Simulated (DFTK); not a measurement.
Runs of DFTK 0.8.2 on TaC. It takes space group Fm-3m (No. 225, cubic). The conventional cell has a = 4.446 Å, b = 4.446 Å, c = 4.446 Å, α = 90.00°, β = 90.00°, γ = 90.00°. Ta (site symmetry m-3m) has 6 C at 2.22 Å as nearest neighbours. C (site symmetry m-3m) is surrounded by 6 Ta at 2.22 Å. 

```csv
task,level,potentials or basis,k mesh,cutoff (eV),valence electrons,SCF solver,gap on the mesh (eV),pressure (GPa),V0 of scaled cells (Å³/atom),B0 (GPa)
band structure,TASK,"in-house norm-conserving set (r2SCAN, scalar relativistic)",8 × 8 × 8,1225,"C 4, Ta 13",-,none,6.4,-,-
equation of state,LDA,dojo.nc.sr.lda.v0_4_1.standard.upf (LDA),7 × 7 × 7,1116,"C 4, Ta 13",-,-,-,10.69,360
equation of state,RPBE,dojo.nc.sr.pbe.v0_5.standard.upf (PBE),7 × 7 × 7,1116,"C 4, Ta 13",-,-,-,(a),(b)
band structure,r2SCAN,"in-house norm-conserving set (r2SCAN, scalar relativistic)",8 × 8 × 8,1225,"C 4, Ta 13",ScfAndersonSolver,none,4.5,-,-
single point,PBE,dojo.nc.sr.pbe.v0_4_1.standard.upf (PBE),10 × 10 × 10,1116,"C 4, Ta 13",-,none,6.4,-,-
band structure,BJ06,"in-house norm-conserving set (r2SCAN, scalar relativistic)",8 × 8 × 8,1225,"C 4, Ta 13",ScfAndersonSolver,none,-,-,-
```

Alike in all rows: no spin polarisation; cell as given; smearing fermi-dirac 0.05 eV.

Q: Fill in the values left out.

A: (a) 11.31; (b) 314.

Caveats: the potentials were made for another functional, which shifts forces and pressure (some runs); spin-orbit coupling is left out, which moves the levels of the heavy elements (some runs); the program leaves the constant c of mgga_x_tb09 at 1, so the potential is Becke-Johnson's (BJ06) and not Tran and Blaha's, with levels but no total energy (some runs).

A k mesh can miss the band edges, and the runs leave out spin-orbit coupling on Ta.

A gap of «none» marks a metal or a gap under the smearing width.

Run times: 6 timed runs behind this (inputs of 2 atoms) took 76 s to 5.8 min of wall time each (median 3.7 min), on one thread of AMD EPYC 9R14 (Zen 4) or Intel Xeon Platinum 8488C (Sapphire Rapids). Of these: PBE single point, 86 s; r2SCAN band structure, 3.7 min; TASK band structure, 3.8 min; LDA equation of state, 5 min; RPBE equation of state, 5.8 min. Launch command: `julia --threads=1 run.jl`. Each time covers all that its run computed. The hosts were shared, so the times are rough.
